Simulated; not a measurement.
# WC (P-6m2): a single-point run

The task is a single-point run on WC (P-6m2). The structure is shown as the input types it.

Method: DFT PBE, spin-orbit coupling, plane waves, PAW.

2 further runs of the same task are left out: 1 that didn't finish, 1 set aside as unsound or not needed. Runs told in other sessions of the task aren't counted.

### Step 1. The starting structure

The structure is hexagonal, space group P-6m2 (No. 187). The conventional cell has a = 5.520 Å, b = 5.520 Å, c = 5.379 Å, α = 90.00°, β = 90.00°, γ = 120.00°. W (site symmetry -6m2) has 6 C at 4.17 Å in its first shell of neighbours. Around C (site symmetry -6m2) lie 6 W at 4.17 Å.

As a file:

```
CELL_PARAMETERS angstrom
5.51980 0.00000 0.00000
-2.75990 4.78029 0.00000
0.00000 0.00000 5.37932
ATOMIC_POSITIONS crystal
W 0.00000 0.00000 0.00000
C 0.66667 0.33333 0.50000
```

### Step 2. Input and run

input.yaml reads:

```yaml
crystal:
  lattice:
    - [5.51980294, 0.0, 0.0]
    - [-2.75990147, 4.78028957, 0.0]
    - [0.0, 0.0, 5.37932437]
  atoms:
    - { symbol: W, position: [-3.700743415525e-17, 0.0, 0.0] }
    - { symbol: C, position: [0.6666666666667, 0.3333333333333, 0.5] }
basis:
  ecutwfc: 420
  ecutrho_ratio: 4
kpoints:
  mp_grid: { grid: [14, 14, 12] }
hamiltonian:
  xc: pbe
scf:
  occupations: { method: gaussian, width: 0.05 }
  max_iter: 60
output:
  forces: true
  stress: true
magnetization:
  noncollinear: true
  spin_orbit: true
```

On the command line:

```bash
$ dft run input.yaml --threads 4 --pin off --max-ram 7168MiB --backend cpu --events-out ev --progress --plain --runs-dir out
```

**Question.** How will this run end, and is anything wrong with its input?

The run converged and reported no error. That alone doesn't make the input a sound one.

Lengths in bohr were typed where ångström are read, so every distance is 1.89 times too long and the bonds are broken. The shortest distance in the input is 4.17 Å, between atoms 1 (W) and 2 (C).

The cure: divide the lengths by 1.8897.

Timing: of two timed runs behind this (inputs of 2 atoms), the shorter took 35 s of wall time and the longer 39 s, on 4 threads of Arm Neoverse V1. The hosts were shared with other jobs. The program was a development build.
